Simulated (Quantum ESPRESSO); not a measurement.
The system is ScS.

```
Sc S
1.0
     0.00000    2.58300    2.58300
     2.58300    0.00000    2.58300
     2.58300    2.58300    0.00000
Sc S
1 1
Direct
  0.50000 0.50000 0.50000
  0.00000 0.00000 0.00000
```

Program: Quantum ESPRESSO 7.5. Alike in all runs: task single point; potentials or basis SSSP 1.3 efficiency PBE; no spin polarisation; cell as given; k mesh 9 × 9 × 9; cutoff (eV) 816; smearing fermi-dirac 0.05 eV.

**Question.** Order these runs on this cell by their pressure, lowest first.
A. level PBE+U; U Sc d U = 3 eV; mixing beta 0.3
B. level PBE+U; U Sc d U = 4 eV; mixing beta 0.3
C. level PBE+U; U Sc d U = 5 eV; mixing beta 0.3
D. level PBE+U; U Sc d U = 2 eV; mixing beta 0.3
E. level PBE; mixing beta 0.5

**Answer.** E (3.3 GPa), D (6.7 GPa), A (8.6 GPa), B (10.6 GPa), C (12.6 GPa).

Caveats: U without spin polarisation on a metal has little footing (some runs).

Wall-clock times with 2 atoms in the input: PBE single point, 20 s; PBE+U single point (4 runs), 29 to 33 s each. They ran on one thread of Arm Neoverse V1. The times give a sense of scale, and aren't a controlled comparison. The hosts were shared with other jobs.
